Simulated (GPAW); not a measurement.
Wanted: an ASE script for a GPAW 26.7.0 run.

```
Task                : relaxation of cell and atoms
Functional          : PBEsol
Dispersion          : D3(BJ)
Potentials or basis : PAW data sets generated in the run's folder for this functional
Cutoff              : 800 eV
Basis               : pw
k mesh              : 7 × 7 × 6
Occupations         : fermi-dirac, width 0.05 eV
Spin                : no spin polarisation
Maxiter             : 150
Optimizer           : LBFGS
Fmax                : 0.02 eV/Å
Max steps           : 60
```

The structure of HfB2 lies in HfB2.cif:

```cif
data_HfB2
_cell_length_a 3.14000000
_cell_length_b 3.14000000
_cell_length_c 3.48000000
_cell_angle_alpha 90.00000000
_cell_angle_beta 90.00000000
_cell_angle_gamma 120.00000000
_space_group_name_H-M_alt 'P1'
_space_group_name_Hall 'P 1'
_space_group_IT_number 1
loop_
_space_group_symop_operation_xyz
'x,y,z'
loop_
_atom_site_label
_atom_site_type_symbol
_atom_site_symmetry_multiplicity
_atom_site_Wyckoff_symbol
_atom_site_fract_x
_atom_site_fract_y
_atom_site_fract_z
_atom_site_occupancy
Hf1 Hf 1 a 0.0000000000 0.0000000000 0.0000000000 1
B1 B 1 a 0.6666666667 0.3333333333 0.5000000000 1
B2 B 1 a 0.3333333333 0.6666666667 0.5000000000 1
```

The input as run:

run.py

```python
from ase.calculators.mixing import SumCalculator
from ase.filters import FrechetCellFilter
from ase.io import read, write
from ase.optimize import LBFGS
from dftd3.ase import DFTD3
from gpaw import GPAW, PW, setup_paths

setup_paths.insert(0, '.')

atoms = read('HfB2.cif')

calc = GPAW(mode=PW(800),
            xc='PBEsol',
            kpts={'size': (7, 7, 6), 'gamma': True},
            occupations={'name': 'fermi-dirac', 'width': 0.05},
            nbands=20,
            convergence={'density': 1e-05, 'energy': 1e-05},
            maxiter=150,
            txt='gpaw.txt')
atoms.calc = SumCalculator([calc, DFTD3(method='pbesol', damping='d3bj')])
opt = LBFGS(FrechetCellFilter(atoms), trajectory='relax.traj', logfile='-')
done = opt.run(fmax=0.02, steps=60)
calc.write('gs.gpw')
write('result.traj', atoms)
print('Converged:', done)
print('Cell:', atoms.cell.cellpar().round(4))
print('Volume:', round(atoms.get_volume(), 4))
print(atoms.get_scaled_positions().round(5))
```

Potentials or basis: PAW data sets generated in the run's folder for this functional, pw.

The run is started by

```sh
$ gpaw-setup -f PBEsol B Hf
$ OMP_NUM_THREADS=1 python run.py
```

It gave:

```json
{
 "Relaxed volume": "9.56 Å³/atom",
 "Relaxed cell": "a = 3.110 Å, b = 3.110 Å, c = 3.424 Å, α = 90.00°, β = 90.00°, γ = 120.00°",
 "Space group after relaxing (to 0.05 Å)": "P6/mmm (No. 191)",
 "Energy gained by relaxing": "10.1 meV/atom",
 "Ionic steps": "7",
 "Pressure after relaxing": "-0.1 GPa",
 "Band gap on the k mesh": "none (metal or under the smearing width)",
 "Dispersion energy per atom": "-0.359 eV"
}
```

Caveat: the real-space grid changes only in steps as the cell moves; pairwise dispersion overbinds metals, which lowers pressure and volume.

Run time: 78 s on 1 thread of Intel(R) Xeon(R) CPU @ 2.60GHz (Ice Lake), with other jobs on the host, peak memory 0.24 GiB.
